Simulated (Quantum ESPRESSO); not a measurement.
Crystal: ScF3.

```
CELL_PARAMETERS angstrom
4.01245 0.00000 0.00000
0.00000 4.01245 0.00000
0.00000 0.00000 4.01245
ATOMIC_POSITIONS crystal
Sc 0.00000 0.00000 0.00000
F 0.00000 0.00000 0.50000
F 0.00000 0.50000 0.00000
F 0.50000 0.00000 0.00000
```

| Item | Value |
| --- | --- |
| Program | Quantum ESPRESSO 7.5 |
| Task | phonons |
| Functional | LDA |
| Potentials or basis | PseudoDojo 0.4.1 SR LDA standard |
| Cutoff | 1143 eV |
| Density cutoff | 4572 eV |
| k mesh | 4 × 4 × 4, shifted |
| Occupations | fermi-dirac, width 0.05 eV |
| Spin | no spin polarisation |
| Form of the LDA correlation | PW92 |
| Mixing beta | 0.5 |
| Most SCF iterations | 120 |
| SCF threshold | 8e-10 Ry |

The first run showed a gap, so the response started from a second, tighter run with fixed occupations.

Question: Which optical modes does the crystal have at the zone centre, and which show in infrared and Raman spectra?

Answer: The optical modes are T2u + 2T1u. Infrared active: 2T1u. None is Raman active.

Optical modes at Γ, degenerate ones joined, polar ones without the macroscopic field:
| cm⁻¹ | components | symmetry | active in | IR intensity, summed ((D/Å)²/amu) |
| --- | --- | --- | --- | --- |
| 138 | 3 | T2u | silent | 0.00 |
| 201 | 3 | T1u | IR | 12.44 |
| 442 | 3 | T1u | IR | 40.85 |

Zone-centre frequencies without and with the macroscopic field along z (cm⁻¹):
|  | optical modes in rising order |
| --- | --- |
| without | 138 138 138 201 201 201 442 442 442 |
| with the field | 138 138 138 201 201 254 442 442 657 |

Caveat: the cell is more than 3 GPa from zero pressure, which shifts response properties.

Time and hardware: the LDA phonon run behind this took 14 min of wall time on one thread of Intel Xeon at 2.5 GHz (Skylake/Cascade Lake). The host was shared with other jobs, which can slow a run.
